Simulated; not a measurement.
BiPd2Pb under changes of volume

One of the cells (20.589 Å³/atom); the others are scaled copies at fixed shape and fractional positions:

```
CELL_PARAMETERS angstrom
3.58550 -4.33850 0.00000
3.58550 4.33850 0.00000
-1.74681 0.00000 5.29427
ATOMIC_POSITIONS crystal
Bi 0.05700 0.50500 0.58000
Bi 0.50500 0.05700 0.58000
Pb 0.64100 0.64100 0.02200
Pb 0.12000 0.12000 0.00000
Pd 0.66100 0.17300 0.12400
Pd 0.17300 0.66100 0.12400
Pd 0.55100 0.55100 0.47200
Pd 0.96100 0.96100 0.46200
```

```yaml
Program: an electronic-structure code
Functional: PBE
Potentials_or_basis: built-in PAW
Cutoff: "420 eV (not typed: the program's choice for these potentials)"
k_mesh: 5 × 5 × 5
Occupations: fermi-dirac, width 0.05 eV
Spin: no spin polarisation
```

```tsv
volume (Å³/atom)	energy over the lowest point (meV/atom)	pressure (GPa)	largest force (eV/Å)
19.354	?	?	?
19.765	63.14	11.2	1.052
20.177	38.17	8.3	0.917
20.589	20.11	5.8	0.793
21.001	8.18	3.6	0.679
21.413	1.68	1.6	0.575
21.824	0.00	-0.2	0.479
```

Task: What does the run at 19.354 Å³/atom give?

Result: Energy over the lowest point 95.90 meV/atom; pressure 14.4 GPa; largest force 1.199 eV/Å.

Worked out: A Birch-Murnaghan fit of order 3 (a polynomial in V^(-2/3)) to the other rows has its minimum at 21.77 Å³/atom with B0 = V·E''(V) = 89 GPa and B' = 5.4 at fixed shape and positions, which overstates the stiffness. It gives 95.82 meV/atom at 19.354 Å³/atom, against the run's 95.90, and -dE/dV = 14.4 GPa, against 14.4.

Energies are extrapolated to zero smearing.

Caveats: forces of over 1 eV/Å show positions far from the minimum, so gaps and moduli don't describe the material at rest (some runs).

Run times: 7 timed runs behind this (PBE single point; inputs of 8 atoms) took 13 to 21 s of wall time each (median 14 s), on 4 threads of Arm Neoverse V1. Launch command: `dft run input.yaml --threads 4 --pin off --max-ram 11264MiB --backend cpu --events-out ev --progress --plain --runs-dir out`. The hosts were shared, so the times are rough. The program was a development build.
